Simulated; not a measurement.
A plane-wave DFT run (scalar-relativistic PAW potentials unless the input names others): input and command.

```yaml
crystal:
  lattice:
    - [5.4741828619, -0.0373108312, 0.0138044124]
    - [0.0373108312, -5.6313065627, -0.0102714993]
    - [-0.0138044124, -0.0102714993, -5.5961486274]
  atoms:
    - { symbol: Zn, position: [-0.0003500364, 0.5103801261, 0.490066816] }
    - { symbol: Zn, position: [0.4451961607, 0.0079152984, 0.5103166562] }
    - { symbol: Zn, position: [0.4947232973, 0.5026005243, -0.0073487024] }
    - { symbol: Zn, position: [0.0042269378, -0.0064655648, 0.013404308] }
    - { symbol: S, position: [0.6943677212, 0.7906453858, 0.7538061069] }
    - { symbol: S, position: [0.2580724657, 0.2849636004, 0.6881129273] }
    - { symbol: S, position: [0.2920008576, 0.6984319803, 0.2499953226] }
    - { symbol: S, position: [0.811762596, 0.2115286495, 0.3016465655] }
basis:
  ecutwfc: 420
kpoints:
  mp_grid: { grid: [6, 6, 6] }
hamiltonian:
  xc: lda
  hubbard: { sites: [{ species: S, l: f, u_eff: 30.0 }] }
scf:
  occupations: { method: gaussian, width: 0.05 }
  max_iter: 100
output:
  forces: true
  eigenvalues: true
  stress: true
```

```bash
dft run input.yaml --threads 2 --pin off --max-ram 5120MiB --backend cpu --events-out ev --progress --plain --runs-dir out
```

**Question.** What is wrong with this input?

**Answer.** The program refuses it, because of a U on a shell that isn't there (hamiltonian.hubbard: not typed → {"sites": [{"species": "S", "l": "f", "u_eff": 30.0}]}). Without that key it is accepted.

Abridged log:
```
Error: inconsistent input (hamiltonian.hubbard.sites[].l, hamiltonian.hubbard.sites[].shell): the file of S doesn't list 4f, and it can't be added: PBE doesn't bind the shell 4f of the free atom, whose level lies at +1.13 eV. Type an atom or ion with it (hamiltonian.pseudopotentials.projection_atoms), take another file or name another shell
```